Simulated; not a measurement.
Runs of the program on HgS. Symmetry: Fm-3m, No. 225, cubic system. Conventional cell: a = 5.582 Å, b = 5.582 Å, c = 5.582 Å, α = 90.00°, β = 90.00°, γ = 90.00°. Hg (site symmetry m-3m) has 6 S at 2.79 Å as nearest neighbours. S (site symmetry m-3m) is surrounded by 6 Hg at 2.79 Å. Measurements of this composition are mostly on another form, of space group No. 152.

```tsv
task	level	potentials or basis	cell	cutoff (eV)	smearing	basis error allowed	gap on the mesh (eV)	pressure (GPa)
single point	PBEsol+D4	all-electron LAPW, scalar-relativistic	volume scaled by 1.04	197	tetrahedron	0.001 eV/atom	none	-8.2
phonons	PBEsol	all-electron PAW datasets made for the crystal	as given	260	fermi-dirac 0.05 eV	-	none	-
band structure	BLYP	all-electron LAPW, scalar-relativistic	as given	203	fermi-dirac 0.05 eV	0.001 eV/atom	-	4.8
relaxation of cell and atoms	revPBE+D4	all-electron LAPW, scalar-relativistic	relaxed	-	fermi-dirac 0.05 eV	0.001 eV/atom	-	0.0
band structure	PBEsol	all-electron LAPW, scalar-relativistic	as given	202	fermi-dirac 0.05 eV	0.001 eV/atom	-	(a)
```

Alike in all rows: no spin polarisation; k mesh 8 × 8 × 8.

Q: Fill in the values left out.

A: (a) -4.9.

Caveats: spin-orbit coupling is left out, which moves the levels of the heavy elements (some runs); pairwise dispersion overbinds metals, which lowers pressure and volume (some runs); with tetrahedron occupations forces and stress needn't match the slope of the energy (some runs); a metal's response needs a denser mesh (some runs).

A k mesh can miss the band edges, and the runs leave out spin-orbit coupling on Hg.

A gap of «none» marks a metal or a gap under the smearing width.

The runs don't all hold the same shells in valence.

Runs at the PBE level aren't shown here.

Wall-clock times: PBEsol+D4 single point (2 atoms), 6.7 s; BLYP band structure (2 atoms), 8.5 s; PBEsol band structure (2 atoms), 10 s; PBEsol phonon run, 19 s; revPBE+D4 cell relaxation (2 atoms), 19 s. They ran on one thread of AMD EPYC 7R43 (Zen 3) or Arm Neoverse V2. Launch command: `dft run input.yaml --threads 1 --pin off --max-ram 3072MiB --backend cpu --events-out ev --progress --plain --runs-dir out`. This isn't a like-for-like benchmark. The hosts were shared with other jobs. The program was a development build.
